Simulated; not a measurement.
## SrP2Rh2: computed properties

Theory: DFT PBE, scalar-relativistic, plane waves, PAW.

Cutoff 420 eV; k points 12×12×12 on the computed 5-atom cell (Γ-centred); Gaussian smearing, width 0.10 eV; no spin polarisation.

The structure is relaxed at this level of theory with its symmetry kept. Whether it is the stable form of this composition wasn't checked.

```
Sr P Rh
1.0
    -1.97754    1.97754    5.96203
     1.97754   -1.97754    5.96203
     1.97754    1.97754   -5.96203
Sr P Rh
1 2 2
Direct
  0.00000 0.00000 0.00000
  0.64142 0.64142 0.00000
  0.35858 0.35858 0.00000
  0.25000 0.75000 0.50000
  0.75000 0.25000 0.50000
```

| Quantity | Value |
| --- | --- |
| Space group | I4/mmm (No. 139) |
| Volume per atom | 125.9 bohr³ |
| Formation energy from the elements' standard states (uncorrected) | -0.959 eV/atom |
| Kohn–Sham band gap | none (metal) |
| Density of states at the Fermi level | 3.11 states/eV per cell |
| Löwdin character within 0.5 eV of the Fermi level | Rh 4d 47 %, P 3p 34 %, unprojected 13 % |
| Bader charges (e) | Sr (1 in the cell) 1.38, P (2 in the cell) -0.48, Rh (2 in the cell) -0.21 |

Time and hardware: 12 of the runs behind this took 2.7 s to 3.4 min of wall time each (median 2 min), on 1 to 4 threads (processor not recorded). Among them: PBE single point, 2 min on one thread; PBE cell relaxation, 2.1 min on one thread. This isn't a like-for-like benchmark. The program was a development build.
